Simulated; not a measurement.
Te in place of F: one defect, several hosts

Each run holds one such defect in a supercell of its host and relaxes the ions at the host's lattice; DFT with the program (plane waves and PAW, scalar-relativistic, PBE). A charged cell has a uniform background.

```
                                   host  source of the cell  atoms in the cell  neighbours in the host (Å)  after relaxing (Å)  change (%)  gap on the mesh (eV)  absolute moment (μB)
MgF2 (P4_2/mnm, rutile, cell charge -1)                  MP                 36           3 Mg at 1.98–1.99           2.27–2.47       +20.8                   2.5      run without spin
 NaF (Fm-3m, rock salt, cell charge -1)                  MP                 54                6 Na at 2.29                2.60       +13.9                   2.5      run without spin
             YF3 (Pnma, cell charge -1)                  MP                 32            3 Y at 2.30–2.48           2.64–2.73       +13.7                   3.4      run without spin
                 CaF2 (Fm-3m, fluorite)                 COD                 24                4 Ca at 2.37                   ?           ?                     ?                     ?
 HgF2 (Fm-3m, fluorite, cell charge -1)                 COD                 24                4 Hg at 2.40                2.54        +6.0                  none      run without spin
                 BaF2 (Fm-3m, fluorite)                  MP                 24                4 Ba at 2.70                2.95        +9.2                  none                   1.0
```

Q: Estimate the withheld values for CaF2 (Fm-3m, fluorite).

A: after relaxing (Å): 2.62; change (%): +10.8; gap on the mesh (eV): none; absolute moment (μB): 1.0. The neighbours move outwards in every host. The change is +20.8 % in MgF2 (P4_2/mnm, rutile, cell charge -1) at one end and +6.0 % in HgF2 (Fm-3m, fluorite, cell charge -1) at the other. The cells differ in charge, which moves the neighbours as the host does. The rank correlation of the change with the host's own bond length is -0.94; the charge of the cells differs too.

A straight line through the other 5 rows, relaxed distance = 0.902 + 0.739 × host's bond length (rms miss 0.07 Å), gives 2.65 Å for host's bond length = 2.37, inside the range of the rows; the run gives 2.62 Å, no farther from the line than the rows themselves. The cell charge of the withheld row differs from that of most others, which moves the distance too.

The perfect cells hold 24 to 54 atoms, so the defects feel their images. No gap above 0.1 eV remains in the cells of CaF2 (Fm-3m, fluorite), HgF2 (Fm-3m, fluorite, cell charge -1) and BaF2 (Fm-3m, fluorite), so the state there may be spread over the cell or only partly filled; the count of electrons, a small gap of the host in PBE or the small cell can cause that. The calculated pressure of the neutral cells reaches 14 GPa. The atoms started on their sites, so minima off the site may be missed. Runs in which the defect rebuilt its surroundings (a neighbour moved by more than 0.75 Å, or the shell split) are left out, so the table shows the tamer cases.

Cost: 6 timed runs behind this (inputs of 24 to 54 atoms) needed 1.9 to 7.8 min of wall time each (median 3.7 min), on one thread of various AMD EPYC and Arm Neoverse processors. Launch command: `dft run input.yaml --threads 1 --pin off --max-ram 3072MiB --backend cpu --events-out ev --progress --plain --runs-dir out`. The machines were shared, so the times are rough. The program was a development build.
